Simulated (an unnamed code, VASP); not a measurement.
# Cross-check of Zn15O16 (V_Zn) between VASP and the unnamed code, part 2 of 2

Wanted: the spread between two codes on one cell, functional and k mesh. The structure shown is the start of the unnamed-code relaxation below; VASP solves that cell, so the two are compared at the walk's first step.

VASP 6.6.1 and the unnamed code.

So far. Step 3 (VASP: single point, r2SCAN, start cell, pair 1): The run ends at a pressure of 5.22 GPa, with forces up to 2.4 eV/Å.

**4. Side by side**

Known differences besides the potentials themselves: VASP keeps PBE cores, the unnamed code makes them for the functional; fixed occupations in the unnamed code, narrow Gaussian smearing in VASP; the cutoff is 500 eV in the unnamed code and 580 eV in VASP (PREC = Accurate, projectors in real space). Total energies have different zeros and are not compared.

Forces on 8 of the 31 atoms, those with the largest forces and the largest differences (eV/Å; atoms numbered as in POSCAR):

```csv
atom,"unnamed code x, y, z","VASP x, y, z"
Zn1,"0.639, -0.162, 2.274","0.643, -0.186, 2.301"
Zn8,"-0.559, -0.027, -1.502","-0.537, -0.057, -1.552"
Zn9,"-0.515, 0.205, 1.940","-0.535, 0.228, 1.969"
Zn12,"-0.160, -0.080, 1.693","-0.167, -0.059, 1.683"
Zn15,"1.071, 0.642, -1.002","1.083, 0.645, -0.979"
O16,"-0.416, 0.043, -1.010","-0.357, 0.080, -1.020"
O27,"-0.416, 0.428, 1.524","-0.425, 0.447, 1.470"
O31,"0.296, -0.149, 1.520","0.306, -0.154, 1.556"
```

The forces differ by 22 meV/Å r.m.s., which is 3.2 % of the r.m.s. force of 0.691 eV/Å (both taken over all components). The cell carries a charge of -2 e against a uniform background, so its pressure also hangs on how the neutralising background is counted, and in a defect's cell a gap may be the spacing between its levels.

**5. The unnamed code: relaxation, r2SCAN**

The two programs are compared at the cell with which this relaxation starts, whose forces are those of its first step.

The structure compared here is the start of the unnamed-code relaxation; VASP solves that cell, so the two are compared at the walk's first step.

The input, input.yaml:

```yaml
crystal:
  lattice:
    - [3.23489549, 0.0, 0.0]
    - [-1.61744775, 2.80150168, 0.0]
    - [0.0, 0.0, 5.2122085]
  atoms:
    - { symbol: Zn, position: [0.66666667, 0.33333333, 0.50041752] }
    - { symbol: Zn, position: [0.33333333, 0.66666667, 0.00041752] }
    - { symbol: O, position: [0.66666667, 0.33333333, 0.87989248] }
    - { symbol: O, position: [0.33333333, 0.66666667, 0.37989248] }
  supercell: [2, 2, 2]
  defects: [{ vacancy: 21 }]
basis:
  ecutwfc: 500
  xc_grid: 2
hamiltonian:
  xc: r2scan
  pseudopotentials: { kind: paw, paw: { folder: soft_1 } }
kpoints:
  mp_grid: { grid: [1, 1, 1], shift: [0.25, 0.25, 0.25] }
scf:
  occupations: { method: fixed }
  max_iter: 60
output:
  forces: true
  charged_corrections: { epsilon: [5.3, 5.3, 5.34], static_epsilon: [10.07, 10.07, 10.93] }
relax:
  f_tol: 0.02
  max_steps: 80
  random_displacement: { amplitude: 0.05, seed: 9298 }
checkpoint:
  write: "../q0.relax.run"
  compress: false
  write_wavefunctions: true
  write_every: 100000
```

Run with:

```sh
$ dft run input.yaml --threads 4 --pin off --max-ram 7536MiB --backend cpu --events-out ev --progress --plain --runs-dir out
```

Numbers of over 12 decimals in the logs are rounded to 6 here.

Output:

```text
[...]
Crystal: 31 atoms, lattice volume = 377.888 Å³
Basis set: ecut = 500 eV, 9573 PW (Γ), exchange–correlation on 96×96×160 points (8 copies of the dense FFT grid, shifted against one another)
Bands: 169, of which v1, the nominal top of the filled ones, is band 138 counted from 1 (137 counted from 0)
Symmetry: 1 space group operations
k-points: 1
[...]
- { symbol: Zn, position: [0.831026, 0.660500, 0.254907] }
    - { symbol: Zn, position: [0.664253, 0.836104, -0.000328715] }
    - { symbol: O, position: [0.843758, 0.686113, 0.437632] }
    - { symbol: O, position: [0.667547, 0.831612, 0.189728] }
    - { symbol: Zn, position: [0.832883, 0.662264, 0.746319] }
    - { symbol: Zn, position: [0.668391, 0.830885, 0.500598] }
    - { symbol: O, position: [0.831923, 0.671515, 0.940152] }
    - { symbol: O, position: [0.664650, 0.831655, 0.690431] }
[key lines of the parts left out:]
SCF converged after 5 iterations
Free energy (F): -58988.264107 eV
Fermi energy:    5.839107 eV
```

It took 63 s on 4 threads of AMD EPYC 7B13 (Zen 3), shared host; peak memory 0.95 GiB.

**6. VASP: single point, r2SCAN, start cell, pair 2**

The same cell, functional and mesh now go to VASP, with its own data sets.

The input, INCAR:

```
SYSTEM = Zn15O16
PREC = Accurate
ENCUT = 580
EDIFF = 1E-06
NELM = 120
ISMEAR = 0
SIGMA = 0.01
LREAL = Auto
ALGO = Normal
METAGGA = R2SCAN
LASPH = .TRUE.
NBANDS = 160
LORBIT = 11
LWAVE = .FALSE.
LCHARG = .FALSE.
ISIF = 2
ISYM = 0
GGA_COMPAT = .FALSE.
LMIXTAU = .TRUE.
```

The input, POSCAR:

```
Zn15O16
1.0
    6.4697909873      0.0000000000      0.0000000000
   -3.2348954936      5.6030033522      0.0000000000
    0.0000000000      0.0000000000     10.4244170012
Zn O
15 16
Direct
    0.3329050452      0.1627539630      0.2460035894
    0.1680194353      0.3273099951      0.0024863741
    0.3247976461      0.1639972247      0.7492221387
    0.1681409931      0.3289296622      0.4967162192
    0.3402771023      0.6656480044      0.2490646719
    0.1641635967      0.8377949655      0.9972722695
    0.3244304680      0.6618122044      0.7504205750
    0.1716414584      0.8369313215      0.5041306386
    0.8403925206      0.1666947066      0.2482371916
    0.6738306894      0.3408625482      0.0016844107
    0.8378966707      0.1642474477      0.7531203902
    0.8393942401      0.6673440591      0.2534119654
    0.6645095872      0.8361797603      0.0041746219
    0.8361421690      0.6734384691      0.7471056654
    0.6636111842      0.8387271441      0.5015707832
    0.3352320151      0.1601062758      0.4394553671
    0.1604194081      0.3255700355      0.1918005582
    0.3294859783      0.1656966705      0.9442333321
    0.1672617026      0.3398969946      0.6927353347
    0.3394748148      0.6692241222      0.4434114636
    0.1653900578      0.8401829705      0.1889779543
    0.3354838538      0.6628484344      0.9364183147
    0.1620378550      0.8244142846      0.6898293688
    0.8325561587      0.1717048767      0.4365569796
    0.6735767262      0.3368082939      0.1869111721
    0.8320362056      0.1722563667      0.9426903201
    0.6623226915      0.3302432434      0.6940970415
    0.8295334018      0.6604725658      0.4365211023
    0.6587501411      0.8329381060      0.1900468870
    0.8291832149      0.6586321242      0.9420317701
    0.6587584111      0.8329404262      0.6897148300
```

The input, KPOINTS:

```
Points of the shifted mesh
1
Reciprocal
 0.2500000000  0.2500000000  0.2500000000 1
```

The projector-augmented-wave data sets are Zn and O (PBE family, release 64).

Run with:

```sh
$ mpirun -np 4 vasp_std
```

Output:

```text
[banner, memory and clock lines left out]
running    4 mpi-ranks, on    1 nodes
[...]
[... a notice as in an earlier step ...]

 LDA part: xc-table for (None), standard interpolation
 POSCAR, INCAR and KPOINTS ok, starting setup
[...]
entering main loop
       N       E                     dE             d eps       ncg     rms          rms(c)
DAV:   1     0.399452507697E+04    0.39945E+04   -0.13371E+05   320   0.273E+03
DAV:   2     0.653847059406E+03   -0.33407E+04   -0.32013E+04   320   0.748E+02
DAV:   3    -0.241140175562E+03   -0.89499E+03   -0.86058E+03   336   0.300E+02
DAV:   4    -0.353025980636E+03   -0.11189E+03   -0.10982E+03   360   0.112E+02
[...]
DAV:  33    -0.275723688866E+03   -0.36381E-05   -0.34757E-06   208   0.684E-03    0.561E-03
DAV:  34    -0.275723689997E+03   -0.11314E-05   -0.11895E-06   184   0.516E-03    0.182E-02
DAV:  35    -0.275723689956E+03    0.40702E-07   -0.37634E-07   184   0.317E-03
   1 F= -.27572369E+03 E0= -.27572041E+03  d E =-.655702E-02
```

Parts of OUTCAR (step 6):

```text
  Total       -4.6762093     -5.0751529      0.6022378     -0.1202587     -0.4947031     -1.6482700
  in kB      -19.8262974    -21.5177475      2.5533813     -0.5098753     -2.0974534     -6.9883723
  external PRESSURE =     -12.9302212 kB  Pullay stress =       0.0000000 kB

 POSITION                                       TOTAL-FORCE (eV/Angst)
 -----------------------------------------------------------------------------------
      1.62733      0.91191      2.56444         0.689744      0.609197      1.104638
      0.02824      1.83392      0.02592        -0.510574      0.567115     -0.192755
      1.57086      0.91888      7.81020         0.967559      0.347470     -0.282578
      0.02378      1.84299      5.17798        -0.065996     -0.146568      0.000186
      0.04822      3.72963      2.59635        -0.964186     -0.217590      0.562056
     -1.64808      4.69417     10.39598         0.339336     -0.603786      0.099126
     -0.04190      3.70814      7.82270         0.473279      0.375996     -0.021539
     -1.59690      4.68933      5.25527        -0.431037     -0.280717     -0.982957
      4.89792      0.93399      2.58773        -1.089596     -0.073993      0.862084
      3.25689      1.90985      0.01756        -0.455359     -0.559926     -0.141841
      4.88969      0.92028      7.85084        -0.959650      0.310528     -0.620331
      3.27192      3.73913      2.64167        -0.294850     -0.375394      0.293744
      1.59428      4.68512      0.04352         0.049689     -0.127448     -0.650527
      3.23116      3.77328      7.78814        -0.408482     -1.214812     -0.189384
[...]
-----------------------------------------------------------------------------------
    total drift:                                0.055160     -0.095618     -0.126878

  FREE ENERGIE OF THE ION-ELECTRON SYSTEM (eV)
  ---------------------------------------------------
  free  energy   TOTEN  =      -275.7236899562 eV

  energy  without entropy=     -275.7171329314  energy(sigma->0) =     -275.72041144

[... 1 part as in an earlier step ...]

[... 2 further parts left out ...]
[key lines of the parts left out:]
E-fermi :   0.1868
```

The run ends at a pressure of -1.29 GPa, with forces up to 1.5 eV/Å.

**7. Differences**

Forces on 8 of the 31 atoms, those with the largest forces and the largest differences (eV/Å; atoms numbered as in POSCAR):

```
atom         unnamed x, y, z            VASP x, y, z
 Zn1     0.654, 0.572, 1.060     0.690, 0.609, 1.105
 Zn5   -0.901, -0.191, 0.517   -0.964, -0.218, 0.562
 Zn9   -1.048, -0.059, 0.877   -1.090, -0.074, 0.862
Zn11   -0.935, 0.302, -0.596   -0.960, 0.311, -0.620
Zn14  -0.387, -1.211, -0.204  -0.408, -1.215, -0.189
 O24    1.173, -0.620, 0.000    1.117, -0.603, 0.049
 O28    -0.002, 1.374, 0.477    -0.041, 1.342, 0.549
 O30   -0.286, 1.144, -0.374   -0.308, 1.180, -0.396
```

The forces differ by 29 meV/Å r.m.s., which is 5.1 % of the r.m.s. force of 0.564 eV/Å (both taken over all components).

**8. The unnamed code: relaxation, r2SCAN**

The two programs are compared at the cell with which this relaxation starts, whose forces are those of its first step. This pair takes another composition, ZnO, with 32 atoms.

The structure compared here is the start of the unnamed-code relaxation; VASP solves that cell, so the two are compared at the walk's first step.

The input, input.yaml:

```yaml
crystal:
  lattice:
    - [6.4697909873, 0.0, 0.0]
    - [-3.2348954936, 5.6030033522, 0.0]
    - [0.0, 0.0, 10.4244170012]
  atoms:
    - { symbol: Zn, position: [0.3333333334, 0.1666666666, 0.250208758] }
    - { symbol: Zn, position: [0.1666666666, 0.3333333334, 0.000208758] }
    - { symbol: O, position: [0.3333333334, 0.1666666666, 0.439946242] }
    - { symbol: O, position: [0.1666666666, 0.3333333334, 0.189946242] }
    - { symbol: Zn, position: [0.3333333334, 0.1666666666, 0.750208758] }
    - { symbol: Zn, position: [0.1666666666, 0.3333333334, 0.500208758] }
    - { symbol: O, position: [0.3333333334, 0.1666666666, 0.939946242] }
    - { symbol: O, position: [0.1666666666, 0.3333333334, 0.689946242] }
    - { symbol: Zn, position: [0.3333333334, 0.6666666666, 0.250208758] }
    - { symbol: Zn, position: [0.1666666666, 0.8333333333, 0.000208758] }
    - { symbol: O, position: [0.3333333334, 0.6666666666, 0.439946242] }
    - { symbol: O, position: [0.1666666666, 0.8333333333, 0.189946242] }
    - { symbol: Zn, position: [0.3333333334, 0.6666666666, 0.750208758] }
    - { symbol: Zn, position: [0.1666666666, 0.8333333333, 0.500208758] }
    - { symbol: O, position: [0.3333333334, 0.6666666666, 0.939946242] }
    - { symbol: O, position: [0.1666666666, 0.8333333333, 0.689946242] }
    - { symbol: Zn, position: [0.8333333333, 0.1666666666, 0.250208758] }
    - { symbol: Zn, position: [0.6666666666, 0.3333333334, 0.000208758] }
    - { symbol: O, position: [0.8333333333, 0.1666666666, 0.439946242] }
    - { symbol: O, position: [0.6666666666, 0.3333333334, 0.189946242] }
    - { symbol: Zn, position: [0.8333333333, 0.1666666666, 0.750208758] }
    - { symbol: Zn, position: [0.6666666666, 0.3333333334, 0.500208758] }
    - { symbol: O, position: [0.8333333333, 0.1666666666, 0.939946242] }
    - { symbol: O, position: [0.6666666666, 0.3333333334, 0.689946242] }
    - { symbol: Zn, position: [0.8333333333, 0.6666666666, 0.250208758] }
    - { symbol: Zn, position: [0.6666666666, 0.8333333333, 0.000208758] }
    - { symbol: O, position: [0.8333333333, 0.6666666666, 0.439946242] }
    - { symbol: O, position: [0.6666666666, 0.8333333333, 0.189946242] }
    - { symbol: Zn, position: [0.8333333333, 0.6666666666, 0.750208758] }
    - { symbol: Zn, position: [0.6666666666, 0.8333333333, 0.500208758] }
    - { symbol: O, position: [0.8333333333, 0.6666666666, 0.939946242] }
    - { symbol: O, position: [0.6666666666, 0.8333333333, 0.689946242] }
basis:
  ecutwfc: 500
  xc_grid: 2
hamiltonian:
  xc: r2scan
  pseudopotentials: { kind: paw, paw: { folder: soft_1 } }
kpoints:
  mp_grid: { grid: [1, 1, 1], shift: [0.25, 0.25, 0.25] }
scf:
  occupations: { method: fermi_dirac, width: 0.01 }
  max_iter: 80
output:
  forces: true
relax:
  f_tol: 0.01
  max_steps: 120
  random_displacement: { amplitude: 0.08, seed: 9346 }
checkpoint:
  write: "../pristine.rattled.run"
  compress: false
  write_wavefunctions: false
  write_every: 100000
```

Run with:

```sh
$ dft run input.yaml --threads 4 --pin off --max-ram 7536MiB --backend cpu --events-out ev --progress --plain --runs-dir out
```

Output:

```text
[...]
Crystal: 32 atoms, lattice volume = 377.888 Å³
Basis set: ecut = 500 eV, 9573 PW (Γ), exchange–correlation on 96×96×160 points (8 copies of the dense FFT grid, shifted against one another)
Bands: 176, of which v1, the nominal top of the filled ones, is band 144 counted from 1 (143 counted from 0)
Symmetry: 1 space group operations
k-points: 1
[...]
- { symbol: Zn, position: [0.834659, 0.666200, 0.249632] }
    - { symbol: Zn, position: [0.664828, 0.836529, -0.000354157] }
    - { symbol: O, position: [0.832054, 0.669097, 0.440157] }
    - { symbol: O, position: [0.667434, 0.833576, 0.190143] }
    - { symbol: Zn, position: [0.834639, 0.666284, 0.749634] }
    - { symbol: Zn, position: [0.664757, 0.836429, 0.499638] }
    - { symbol: O, position: [0.832111, 0.669173, 0.940144] }
    - { symbol: O, position: [0.667459, 0.833700, 0.690170] }
[key lines of the parts left out:]
SCF converged after 2 iterations
Free energy (F): -62320.647533 eV
Fermi energy:    8.399804 eV
```

It took 29 s on 4 threads of AMD EPYC 7B13 (Zen 3), shared host; peak memory 0.94 GiB.

**9. VASP: single point, r2SCAN, start cell, pair 3**

The same cell, functional, mesh and smearing now go to VASP, with its own data sets.

The input, INCAR:

```
SYSTEM = ZnO
PREC = Accurate
ENCUT = 580
EDIFF = 1E-06
NELM = 120
ISMEAR = -1
SIGMA = 0.01
LREAL = Auto
ALGO = Normal
METAGGA = R2SCAN
LASPH = .TRUE.
NBANDS = 168
LORBIT = 11
LWAVE = .FALSE.
LCHARG = .FALSE.
ISIF = 2
ISYM = 0
GGA_COMPAT = .FALSE.
EFERMI = MIDGAP
LMIXTAU = .TRUE.
```

The input, POSCAR:

```
ZnO
1.0
    6.4697909873      0.0000000000      0.0000000000
   -3.2348954936      5.6030033522      0.0000000000
    0.0000000000      0.0000000000     10.4244170012
Zn O
16 16
Direct
    0.3406439375      0.1597232669      0.2497783809
    0.1666036243      0.3421729168      0.0055548430
    0.3415807768      0.1715985052      0.7439642907
    0.1554466404      0.3238031259      0.4961336446
    0.3280805978      0.6673881426      0.2570356692
    0.1631705972      0.8197178747      0.9991526624
    0.3249530055      0.6722316164      0.7488122357
    0.1748905467      0.8458329760      0.4967078734
    0.8473028770      0.1719429633      0.2513890225
    0.6639692035      0.3403231946      0.0056868408
    0.8278680560      0.1683279378      0.7567531114
    0.6732727825      0.3283599677      0.4957476278
    0.8252931962      0.6565944671      0.2553186427
    0.6794106934      0.8393628746      0.0036626509
    0.8256985988      0.6664547146      0.7562955318
    0.6629959398      0.8230266359      0.4949781843
    0.3358112100      0.1788265930      0.4366026416
    0.1761119815      0.3449396473      0.1860902149
    0.3211010061      0.1577996557      0.9363751468
    0.1626573127      0.3357761689      0.6831175306
    0.3213073441      0.6550966989      0.4422306782
    0.1599996477      0.8405929292      0.1882639576
    0.3335595896      0.6573970723      0.9349493597
    0.1668775127      0.8411244298      0.6839355140
    0.8361588813      0.1797780470      0.4379785459
    0.6568190612      0.3283988755      0.1955031154
    0.8424147370      0.1805984998      0.9409937265
    0.6723229444      0.3467329712      0.6873762820
    0.8231444151      0.6546778164      0.4366913756
    0.6741353634      0.8287840838      0.1939896495
    0.8447290026      0.6718072011      0.9445568993
    0.6648665161      0.8445618720      0.6910844989
```

KPOINTS is that of step 6.

Run with:

```sh
$ mpirun -np 4 vasp_std
```

Output:

```text
[banner, memory and clock lines left out]
running    4 mpi-ranks, on    1 nodes
[...]
[... a notice as in an earlier step ...]

 LDA part: xc-table for (None), standard interpolation
 POSCAR, INCAR and KPOINTS ok, starting setup
[...]
entering main loop
       N       E                     dE             d eps       ncg     rms          rms(c)
DAV:   1     0.422726023339E+04    0.42273E+04   -0.13774E+05   336   0.277E+03
DAV:   2     0.711755400332E+03   -0.35155E+04   -0.33527E+04   336   0.763E+02
DAV:   3    -0.252706744611E+03   -0.96446E+03   -0.92495E+03   352   0.304E+02
DAV:   4    -0.369833605766E+03   -0.11713E+03   -0.11547E+03   376   0.113E+02
[...]
DAV:  27    -0.291280926450E+03   -0.22447E-04   -0.66771E-06   312   0.919E-03    0.194E-03
DAV:  28    -0.291280935461E+03   -0.90107E-05   -0.31252E-06   272   0.658E-03    0.466E-03
DAV:  29    -0.291280935328E+03    0.13270E-06   -0.46029E-07   192   0.415E-03
   1 F= -.29128094E+03 E0= -.29128094E+03  d E =0.000000E+00
```

From OUTCAR (step 9):

```text
  Total        0.8070635     -1.0482387      8.3847025     -2.8247838      1.0616425     -0.7758488
  in kB        3.4218060     -4.4443461     35.5496501    -11.9765820      4.5011756     -3.2894612
  external PRESSURE =      11.5090367 kB  Pullay stress =       0.0000000 kB

 POSITION                                       TOTAL-FORCE (eV/Angst)
 -----------------------------------------------------------------------------------
      1.68721      0.89493      2.60379        -1.139910      0.077859      0.020392
     -0.02900      1.91720      0.05791         0.635124     -0.555420     -0.969945
      1.65485      0.96147      7.75539        -0.621973      0.182742      0.328646
     -0.04176      1.81427      5.17190         0.361608      0.302035      0.699138
     -0.03632      3.73938      2.67945         0.180192      0.355813     -0.697731
     -1.59602      4.59288     10.41558         0.835847      0.977866      0.094445
     -0.07222      3.76652      7.80593         0.393125     -0.411854     -0.502633
     -1.60468      4.73920      5.17789        -0.444047     -0.360052     -0.015391
      4.92565      0.96340      2.62058        -0.212505     -0.278535     -0.522545
      3.19483      1.90683      0.05928        -0.368976     -0.636473     -0.399221
      4.81161      0.94314      7.88871         0.393359      0.393420     -0.707435
      3.29372      1.83980      5.16788        -1.196535      0.384025      0.800495
      3.21546      3.67890      2.66155         0.504089      0.217494     -0.772103
      1.68039      4.70295      0.03818        -0.626759      0.133769     -0.208849
[...]
-----------------------------------------------------------------------------------
    total drift:                                0.007554     -0.045344      0.035660

  FREE ENERGIE OF THE ION-ELECTRON SYSTEM (eV)
  ---------------------------------------------------
  free  energy   TOTEN  =      -291.2809353279 eV

  energy  without entropy=     -291.2809353279  energy(sigma->0) =     -291.28093533

[... 1 part as in an earlier step ...]

[... 2 further parts left out ...]
[key lines of the parts left out:]
E-fermi :   2.4141
```

The run ends at a pressure of 1.15 GPa, with forces up to 1.9 eV/Å.

**10. Differences**

Forces on 8 of the 32 atoms, those with the largest forces and the largest differences (eV/Å; atoms numbered as in POSCAR):

```csv
atom,"unnamed code x, y, z","VASP x, y, z"
Zn2,"0.610, -0.526, -0.904","0.635, -0.555, -0.970"
Zn6,"0.777, 0.969, 0.072","0.836, 0.978, 0.094"
Zn12,"-1.133, 0.381, 0.776","-1.197, 0.384, 0.800"
Zn13,"0.465, 0.222, -0.705","0.504, 0.217, -0.772"
O25,"0.429, -1.714, -0.399","0.456, -1.781, -0.415"
O26,"1.285, 0.195, -0.634","1.345, 0.207, -0.648"
O29,"0.379, 0.901, 0.812","0.411, 0.920, 0.841"
O30,"-1.042, 0.582, -0.155","-1.078, 0.595, -0.157"
```

The forces differ by 26 meV/Å r.m.s., which is 4.4 % of the r.m.s. force of 0.591 eV/Å (both taken over all components).

**11. Results**

```yaml
r_m_s_force_difference_single_point_r2scan_start_cell_pair_1: 3.2 % of the r.m.s. force
r_m_s_force_difference_single_point_r2scan_start_cell_pair_2: 5.1 % of the r.m.s. force
r_m_s_force_difference_single_point_r2scan_start_cell_pair_3: 4.4 % of the r.m.s. force
```

In words: The r.m.s. force difference is 5.1 % of the r.m.s. force (single point, r2SCAN, start cell, pair 2), beyond the 3 % picked in this series as the mark of a large difference. What causes the difference of the single point, r2SCAN, start cell, pair 1 pair stays open here. What causes the difference of the single point, r2SCAN, start cell, pair 2 pair stays open here. What causes the difference of the single point, r2SCAN, start cell, pair 3 pair stays open here. 6 further pairs of this series are not shown here. How closely two codes agree says nothing of how well the functional describes the real material.

[Lines on the potential files, build, host, timing and source positions are cut from VASP's logs without a mark.]

[Logs are printed without paths, hosts, clocks, repeated set-up lines and the standing remarks that a program may print on its own settings, such as how far it seeks lower states.]

[Hosts, paths, dates, database ids (printed as entryN), source tags and the programs' standing remarks are cut or masked in the printed files.]

[VASP runs that did not converge can be left out without a line of their own.]
